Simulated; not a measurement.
Space group Fd-3m:1 (No. 227). a = 7.438 Å, b = 7.438 Å, c = 7.438 Å, α = 90.00°, β = 90.00°, γ = 90.00°
```json
{"atom": "Li", "site": "8a", "symmetry": "-43m", "x": "0.5000", "y": "0.0000", "z": "0.5000"}
{"atom": "Pt", "site": "16d", "symmetry": ".-3m", "x": "0.1250", "y": "0.6250", "z": "0.1250"}
```

Equation of state of this LiPt2 structure (not necessarily the ground state), with shape and atoms relaxed at each volume where symmetry leaves them free. It has no gap at any of these volumes. All numbers below come from an electronic-structure code, DFT PBE, scalar-relativistic, plane waves, PAW.

Cutoff 420 eV; k points 8×8×8 on the computed 6-atom cell (Γ-centred); Gaussian smearing, width 0.10 eV; no spin polarisation.

```
V (Å³/atom) E − E(largest V) (meV/atom) P (GPa)
     15.090                        76.26    24.14
     15.604                        11.65    16.37
     16.119                       -30.17     9.90
     16.633                       -53.01     4.51
     17.148                       -60.01     0.02
     17.662                       -53.83    -3.72
     18.177                       -36.70    -6.82
     18.863                         0.00   -10.14
```

Problem. Fit a third-order Birch–Murnaghan equation to E(V).

Solution. V0 = 17.15 Å³/atom, B0 = 136 GPa, B0' = 5.1.

Spin-orbit coupling is left out, which matters for the bands of heavy elements.

Wall-clock times with 6 atoms in the input, where recorded: PBE single point (7 runs), 6.1 to 7.1 s each; PBE cell relaxation, 48 s. They ran on one thread (processor not recorded). The times give a sense of scale, and aren't a controlled comparison. The program was a development build.
